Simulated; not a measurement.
Level of theory: DFT PBE, scalar-relativistic, plane waves, PAW. All cells share a 420 eV cutoff and Γ-centred k meshes spaced at most 0.3 Å⁻¹ (0.19 for metals, 2π included).

All energies are static (0 K, no zero-point motion). Larger cells and other orderings weren't all tried, so the list isn't exhaustive. For metals, differences of a few meV/atom aren't resolved. No dispersion correction is applied, so the spacing between layers, chains or molecules is poorly fixed, and with it the volume and density (ZrSe2 P-3m1, ZrSe2 P6_3/mmc). No run is spin-polarised.

5 distinct structures were compared, and only named types are asked about.

Task: Which is lower for ZrSe2, the cadmium iodide or the 2H molybdenite structure, and by how much?

Result: The cadmium iodide structure, by 144 meV/atom. It takes 28.6 Å³/atom against 28.9.

Task: Which is lower for ZrSe2, the MoSi2 (C11b) or the 2H molybdenite structure, and by how much?

Result: The 2H molybdenite structure, by 158 meV/atom. It takes 28.9 Å³/atom against 19.6.

Task: Which is lower for ZrSe2, the MoSi2 (C11b) or the cadmium iodide structure, and by how much?

Result: The cadmium iodide structure, by 302 meV/atom. It takes 28.6 Å³/atom against 19.6.

Run times: 8 of the runs behind this (PBE cell relaxation; inputs of 2 to 6 atoms) needed 22 s to 6.6 min of wall time each (median 79 s), on 1 to 2 threads of various Arm Neoverse and Intel Xeon processors (where recorded). Some hosts were shared with other jobs. The program was a development build.
